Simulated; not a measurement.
Crystal: TePd.

```
Te Pd
1.0
     4.15210    0.00000    0.00000
    -2.07605    3.59582    0.00000
     0.00000    0.00000    5.67190
Te Pd
2 2
Direct
  0.66667 0.33333 0.75000
  0.33333 0.66667 0.25000
  0.00000 0.00000 0.50000
  0.00000 0.00000 0.00000
```

| Property | Result |
| --- | --- |
| Program | unnamed code |
| Task | relaxation of cell and atoms |
| Functional | BLYP |
| Potentials or basis | built-in PAW |
| Cutoff | 420 eV (not typed: the program's choice for these potentials) |
| k mesh | 7 × 7 × 5 |
| Occupations | fermi-dirac, width 0.05 eV |
| Spin | no spin polarisation |

At the start: volume 21.17 Å³/atom.

Task: Where does the relaxation end?

Result: It ends after 5 steps and the volume is 23.78 Å³/atom (+12.3 %); space group P6_3/mmc (No. 194, to 0.05 Å).

Step by step:
| step | energy change (eV) | largest force (eV/Å) | volume (Å³) |
| --- | --- | --- | --- |
| 1 | 0.0000 | 0.0000 | 84.68 |
| 2 | -0.3308 | 0.0000 | 97.34 |
| 3 | -0.3447 | 0.0000 | 95.56 |
| 4 | -0.3455 | 0.0000 | 95.11 |
| 5 | -0.3480 | 0.0000 | 95.11 |

Final structure:
```yaml
crystal:
  lattice:
    - [4.29678, 0.00000, 0.00000]
    - [-2.14839, 3.72112, 0.00000]
    - [0.00000, 0.00000, 5.94875]
  atoms:
    - { symbol: Te, position: [0.66667, 0.33333, 0.75000] }
    - { symbol: Te, position: [0.33333, 0.66667, 0.25000] }
    - { symbol: Pd, position: [0.00000, 0.00000, 0.50000] }
    - { symbol: Pd, position: [0.00000, 0.00000, 0.00000] }
```

Caveat: the plane-wave basis is chosen anew once the cell has moved, so the energies of steps on either side of that aren't comparable; the volume moved by +12 % from the deposited cell, more than functionals usually miss; the PAW data sets come from PBE, with cores solved anew for the run's functional, which leaves a small shift of forces and pressure.

Time and hardware: the BLYP cell relaxation behind this (4 atoms in its input) took 3.5 s of wall time on 2 threads of AMD EPYC 9R45 (Zen 5), with a peak memory of 0.45 GiB. Launch command: `dft run input.yaml --threads 2 --pin off --max-ram 5632MiB --backend cpu --events-out ev --progress --plain --runs-dir out`. The host was shared, so the time is rough. The program was a development build.
